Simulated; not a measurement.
**A series in space group Pm-3m**

All 4 crystals share space group Pm-3m (No. 221) and the same kinds of sites, 2 atoms in the primitive cell. They are database entries and needn't be the stable phases. The set is a selection: crystals with gaps under 0.25 eV or edges off the refined points were left out. Cells are relaxed by PAW under the functional.

Quantity: Kohn-Sham band edges (the gap between refined extrema, the direct gap on the fine mesh). Level: PBEsol, all-electron LAPW, scalar-relativistic.

```
crystal  cell (conventional)  fine k mesh  smearing (eV)  gap (eV)  least direct gap (eV)  electron conductivity mass (mₑ)  ε∞ without local fields (PAW)
   CsBr          a = 4.240 Å     10×10×10           none      4.45                   4.45                            0.293                           3.51
    CsI          a = 4.503 Å     10×10×10           none      3.85                   3.93                            0.265                           3.92
   CsAu          a = 4.162 Å     10×10×10           none      0.79                   1.33                            0.214                           7.55
   TlCl          a = 3.769 Å     10×10×10           none         ?                      ?                                ?                              ?
```

**Question.** What did the calculation give for TlCl?

**Answer.** gap = 1.79 eV, least direct gap = 1.79 eV, electron conductivity mass = 0.208 mₑ, ε∞ without local fields (PAW) = 6.47.

Known limits: no spin-orbit coupling on heavy atoms; semilocal gaps are low, and light masses and ε∞ follow the gap (CsBr, CsI, CsAu); two errors of opposite sign act on the gap: semilocal levels put it low, and leaving out spin-orbit coupling puts it high by tenths of an eV (TlCl).

Time and hardware: 12 timed runs behind this (inputs of 2 atoms) needed 6.9 s to 1.7 min of wall time each (median 36 s), on one thread of various Arm Neoverse and Intel Xeon processors. Launch command: `dft run input.yaml --threads 1 --pin off --max-ram 3072MiB --backend cpu --events-out ev --progress --plain --runs-dir out`. The hosts were shared with other jobs. The program was a development build.
